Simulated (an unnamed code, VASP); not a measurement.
## RbCl in VASP and in the unnamed code

File INCAR:

```
SYSTEM = RbCl
PREC     = Accurate       ! precision mode
ENCUT    = 600            ! plane-wave cutoff, eV
EDIFF    = 1E-7           ! SCF threshold, eV
ISMEAR   = 0              ! smearing method
SIGMA    = 0.02           ! smearing width, eV
LREAL    = .False.        ! projectors in reciprocal space
LASPH    = .True.         ! aspherical terms in the spheres
NELM     = 100            ! most SCF steps
ALGO     = Normal         ! electronic algorithm
ISIF     = 3              ! what is computed and relaxed
LWAVE    = .False.        ! write WAVECAR
LCHARG   = .False.        ! write CHGCAR
GGA      = PS             ! functional
IBRION   = 2              ! ionic algorithm
NSW      = 100            ! ionic steps
EDIFFG   = -0.005         ! ionic threshold
```

KPOINTS

```
regular mesh
0
Gamma
  6 6 6
  0 0 0
```

The input POSCAR:

```
RbCl
1.0
    3.9359705100      0.0000000000      0.0000000000
    0.0000000000      3.9359705100      0.0000000000
    0.0000000000      0.0000000000      3.9359705100
Rb Cl
1 1
Direct
    0.0000000000      0.0000000000      0.0000000000
    0.5000000000      0.5000000000      0.5000000000
```

Input for the unnamed code:

```yaml
crystal:
  lattice:
    - [3.93597051, 0.0, 0.0]
    - [0.0, 3.93597051, 0.0]
    - [0.0, 0.0, 3.93597051]
  atoms:
    - { symbol: Rb, position: [0.0, 0.0, 0.0] }
    - { symbol: Cl, position: [0.5, 0.5, 0.5] }
basis:
  ecutwfc: 420
kpoints:
  mp_grid: { grid: [6, 6, 6] }
hamiltonian:
  xc: pbesol
scf:
  occupations: { method: gaussian, width: 0.02 }
output:
  forces: true
  stress: true
  eigenvalues: true
relax:
  adjacent_minimum: "off"
  f_tol: 0.005
  max_steps: 80
  cell: { stress_tol: 0.05 }
```

Measurements of this composition are mostly on another form, of space group No. 225.

Alike in both runs: task relaxation of cell and atoms; functional PBEsol; k mesh 6 × 6 × 6; occupations gaussian, width 0.02 eV; no spin polarisation.

```csv
,VASP,unnamed code
version,VASP 6.6.1,unnamed code
potentials or method,"VASP PAW PBE potentials, release 64 (Rb_sv, Cl)","scalar-relativistic, plane waves, PAW"
plane-wave cutoff (eV),600,420
valence electrons in the cell,16,16
```

The unnamed code gave:

```
gap on the k mesh at the Fermi level, each at its own relaxed structure (eV) : 4.95
relaxed volume (Å³/atom)                                                     : 29.32
relaxed cell length with the largest relative difference (Å)                 : 3.885
energy change over the relaxation (meV/atom)                                 : -2
```

What did VASP give for the same quantities?

gap on the k mesh at the Fermi level, each at its own relaxed structure (eV): 4.92; relaxed volume (Å³/atom): 29.50; relaxed cell length with the largest relative difference (Å): 3.893; energy change over the relaxation (meV/atom): -2.

Caveats: the PAW data sets were made with another functional, which shifts forces and pressure a little (VASP). A k mesh can miss the band edges.

Run times:

|  | VASP | unnamed code |
| --- | --- | --- |
| wall time | not given | 5.7 s |
| run on | 1 core | 1 thread |
| processor | Intel Xeon Platinum 8488C (Sapphire Rapids) | Intel Xeon Platinum 8375C (Ice Lake) |
| launch command | `mpirun -np 1 vasp_std > vasp.out` | `dft run input.yaml --threads 1 --pin off --max-ram 2048MiB --backend cpu --events-out ev --progress --plain --runs-dir out` |

Each run was timed once on a shared host, so it is rough. The unnamed code's time covers its whole relaxation, of 4 steps. The unnamed code was a development build. These times show the scale of the cost.
